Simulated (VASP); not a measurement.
# Find the fault: HgS, molecular dynamics at constant energy

HgS, F-43m (no. 216), 8 atoms in the cell. PBE, molecular dynamics; PAW potentials Hg, S (PBE set).

The run ends normally, but its results are wrong: spread of the conserved energy 2.81 in place of 0.11 meV/atom.

The input:

INCAR:
```
ALGO = Normal
ANDERSEN_PROB = 0.0
EDIFF = 1E-5
ENCUT = 260
GGA = PE
IBRION = 0
ISIF = 2
ISMEAR = 0
ISYM = 0
KPAR = 4
LASPH = True
LCHARG = False
LREAL = Auto
LWAVE = False
MDALGO = 1
NELM = 60
NELMIN = 4
NSW = 8
POTIM = 10.0
PREC = Normal
RANDOM_SEED = 313095 0 0
SIGMA = 0.05
TEBEG = 600
```

KPOINTS:
```
Automatic mesh
0
Monkhorst-Pack
  2 2 2
  0 0 0
```

POSCAR:
```
HgS
1.0
    5.8517000000      0.0000000000      0.0000000000
    0.0000000000      5.8517000000      0.0000000000
    0.0000000000      0.0000000000      5.8517000000
Hg S
4 4
Direct
    0.0000000000      0.0000000000      0.0000000000
    0.0000000000      0.5000000000      0.5000000000
    0.5000000000      0.0000000000      0.5000000000
    0.5000000000      0.5000000000      0.0000000000
    0.2500000000      0.2500000000      0.2500000000
    0.2500000000      0.7500000000      0.7500000000
    0.7500000000      0.2500000000      0.7500000000
    0.7500000000      0.7500000000      0.2500000000
```

Commands:
```
cat potpaw_PBE.64/Hg/POTCAR potpaw_PBE.64/S/POTCAR > POTCAR
mpirun -np 4 vasp_std > vasp.out
```

## Answer

Cause: time step far too long.

Changes that mend it:
```
- POTIM = 10.0
+ POTIM = 2.0
```

The faulty run was also given a lower NSW, to keep it short.

The working inputs serve as the yardstick here. Their own meshes and cutoffs needn't be converged.

Time and hardware: 3 timed runs behind this (inputs of 8 atoms) took 24 s to 28 min of wall time each, on 4 MPI ranks of Intel Xeon Platinum 8488C (Sapphire Rapids). Among them: PBE relaxation, 28 min. The hosts were shared with other jobs.
